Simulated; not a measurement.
5 insulators computed with a plane-wave code: gaps on the r2SCAN cells, dielectric constants (means over directions) by perturbation theory with PBEsol on its own cells. Computed values for non-magnetic cells; some structures come from databases, others from prototypes and may be hypothetical.

```csv
solid,"gap, HSE06 (eV)",ε∞,ε⁰,principal values of ε⁰
BN (P6_3mc),6.53,4.6,6.8,7/7/7
BN (4H polytype),6.91,4.7,6.9,7/7/7
BN (zincblende),5.79,4.6,6.9,7/7/7
AlN (zincblende),4.55,4.6,8.6,9/9/9
AlN (h-MgO type),4.74,4.7,19.7,8/8/42
```

Question: How much of each static constant comes from the ions?

Answer: ε⁰ − ε∞, and its share of ε⁰: BN (P6_3mc) 2.2 (32 %); BN (4H polytype) 2.2 (32 %); BN (zincblende) 2.3 (33 %); AlN (zincblende) 4.0 (47 %); AlN (h-MgO type) 15.0 (76 %).

Question: Which offers the best trade of gap against dielectric constant, by the product E_g × ε⁰?

Answer: AlN (h-MgO type) 93; BN (4H polytype) 48; BN (P6_3mc) 44; BN (zincblende) 40; AlN (zincblende) 39 (eV). AlN (h-MgO type) leads; band offsets, defects and phase stability (only zone-centre modes were computed), which decide a real choice, aren't in these numbers.

Question: How thick may a film of BN (zincblende) be for an equivalent oxide thickness of 1.0 nm (3.9 for amorphous SiO₂)?

Answer: t = EOT × ε⁰/3.9 = 1.0 × 6.9/3.9 = 1.8 nm.

The meshes of the hybrids are coarse, so their gaps aren't converged to the digits shown.

Timing: 30 timed runs behind this took 0.28 to 65 s of wall time each (median 5.5 s), on 2 to 8 threads of various Arm Neoverse and Intel Xeon processors (where recorded). Among them: PBE band structure (5 runs), 0.28 to 3.5 s each; HSE06 single point (5 runs), 6.2 to 49 s each. The times give a sense of scale, and aren't a controlled comparison. Some hosts were shared with other jobs. The program was a development build.
